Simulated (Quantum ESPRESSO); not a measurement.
Crystal: CdTe.

```
Te Cd
1.0
     0.00000    3.20500    3.20500
     3.20500    0.00000    3.20500
     3.20500    3.20500    0.00000
Te Cd
1 1
Direct
  0.75000 0.75000 0.75000
  0.00000 0.00000 0.00000
```

Base run:

| Property | Result |
| --- | --- |
| Program | Quantum ESPRESSO 7.5 |
| Functional | PBE |
| Potentials or basis | PseudoDojo 0.4 FR PBE standard |
| Cutoff | 1388 eV |
| Density cutoff | 5551 eV |
| k mesh | 7 × 7 × 7 |
| Occupations | fermi-dirac, width 0.05 eV |
| Spin | spin-orbit coupling, no magnetisation |

Its results: band gap on the k mesh 0.60 eV, direct.

**Question.** The run is repeated on the same cell with these changes: potentials or basis from PseudoDojo 0.4 FR PBE standard to PseudoDojo 0.4.1 SR PBE standard; spin from spin-orbit coupling, no magnetisation to no spin polarisation. What comes out?

**Answer.** Band gap on the k mesh 0.87 eV, direct.

Spin-orbit coupling splits the band edges, which narrows the gap.

Caveats: spin-orbit coupling is left out, which moves the levels of the heavy elements (some runs).

Wall-clock times with 2 atoms in the input: PBE band structure, 4 min; PBE band structure with spin-orbit coupling, 20 min. They ran on one thread of Arm Neoverse V2. This isn't a like-for-like benchmark. The hosts were shared with other jobs.
